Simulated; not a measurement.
Debugging a projected density of states of CuSe, space group P6_3/mmc (the DFT code, driven from Python).

`cuse.py`
```python
"""Projected density of states of CuSe."""

import warnings

import dft as az
import matplotlib.pyplot as plt
import numpy as np


def main() -> None:
    warnings.simplefilter("ignore", az.DeckWarning)

    structure = (
        az.Lattice.from_parameters(3.952, 3.952, 17.244, alpha=90, beta=90, gamma=120)
        .space_group(194)
        .atom("Cu", (1 / 3, 2 / 3, 0.1078))
        .atom("Cu", (1 / 3, 2 / 3, 0.75))
        .atom("Se", (0.0, 0.0, 0.0688))
        .atom("Se", (1 / 3, 2 / 3, 0.25))
    )

    model = (
        structure.calculation()
        .basis(600)
        .kpoints(12, 12, 2)
        .functional("r2SCAN")
        .occupations("fixed")
        .scf(extra_bands=30)
        .density_of_states(projected=True, method="smearing", broadening_width=0.15, energy_step=0.1)
    )
    out = model.run(threads=1, backend="cpu")
    report = out.report

    dos = out.density_of_states()
    energy = np.asarray(dos.energies_ev) - dos.fermi_ev
    curves = {}
    for site in out.projected_density_of_states().sites:
        for shell in site.shells:
            weight = sum(np.sum(curve.g_bin_mean_per_ev, axis=0) for curve in shell.curves)
            name = f"{site.species} {shell.label}"
            curves[name] = curves.get(name, 0) + weight

    window = (energy > -8) & (energy < 6)
    fig, ax = plt.subplots(figsize=(5.5, 3.5))
    for name, g in curves.items():
        if g[window].max() > 0.05:
            ax.plot(energy[window], g[window], label=name, lw=1)
            print(f"{name:8s} peak {g[window].max():7.3f} states/eV at {energy[window][g[window].argmax()]:6.2f} eV")
    ax.set(xlabel="E - E_F (eV)", ylabel="states/eV")
    ax.legend(fontsize=7)
    fig.tight_layout()
    fig.savefig("pdos.png", dpi=100)


if __name__ == "__main__":
    main()
```

Running `python cuse.py` prints:
```text
RunWarning: iter 1: σ=0 fill of 105 bands saw a band overlap (occupied 10.6976 eV > unoccupied 8.9622 eV) — on an unconverged iterate often a transient of an unconverged empty band; one that stands at the close is told there (band_overlap_at_count); if the run fails to converge, the spectrum is likely genuinely metallic at σ=0 — use a smearing of finite width or the tetrahedron method (which not every kind of run takes: see the entry of scf.occupations.method in the input reference), with at [...]
RunWarning: a fill by count may have filled part of one level: at k-index 31 the highest filled band, 9.248239 eV, and the lowest empty band, 9.248239 eV, stand 0.000e0 eV apart, within the solve's uncertainty, 3.162e-4 eV. If they are one level, whatever splits it, however little, can move the result. A smearing (`scf.occupations.method` with a `width`) well over the split that the run's distortions make, where the deck can take one, can fill the level evenly. On an open shell (a free atom, a [...]
RunWarning: the bands overlap at the fill by count (105 filled at each k-point of a channel): the highest filled level, 10.885177 eV at k-index 1, stands 1.6854 eV over the lowest empty one, 9.199748 eV at k-index 36, so that a fill of the lowest levels lies lower and no gap is reported. A metal, or a carrier in a host's bands, wants a smearing of finite width or the tetrahedron method (`scf.occupations.method`). A defect's level that its images broaden is meant whole, and this fill is then the [...]
Cu 4S    peak   2.372 states/eV at   4.09 eV
Cu 3D    peak  60.493 states/eV at  -3.51 eV
Se 4S    peak   0.529 states/eV at   0.69 eV
Se 4P    peak  12.580 states/eV at  -5.41 eV
```
(Warnings from the package without file and line, shortened.)

The script ran to its end, but the result can't be trusted. Why?

The fault: fixed occupations, though the bands overlap at this level of theory. The correction:

```diff
--- before
+++ after
@@ -26,3 +26,3 @@
         .functional("r2SCAN")
-        .occupations("fixed")
+        .occupations("fermi_dirac", width=0.05)
         .scf(extra_bands=30)
```

The mended script runs so:

Output of `python cuse.py`:
```text
Cu 4S    peak   2.399 states/eV at   5.11 eV
Cu 3D    peak  63.011 states/eV at  -2.39 eV
Se 4S    peak   0.526 states/eV at   1.71 eV
Se 4P    peak  13.549 states/eV at  -4.39 eV
```

Spin is left out of this run. Peaks are the largest values inside the energy window taken; deeper bands lie outside it. The structure is a deposited one; some such entries were measured under pressure or heat, so a shift against it needn't be the functional's error alone. Curves are summed over the cell's atoms. Only shells that the potentials hold have channels, so projections don't add up to the total, least of all where a shell is missing (p of most metals); heights and places of peaks move with the mesh. The density of states is complete only as far up as bands were computed. It ran for 3.7 min on 1 thread of Arm Neoverse V1, with other jobs on the host, peak memory 2 GiB.
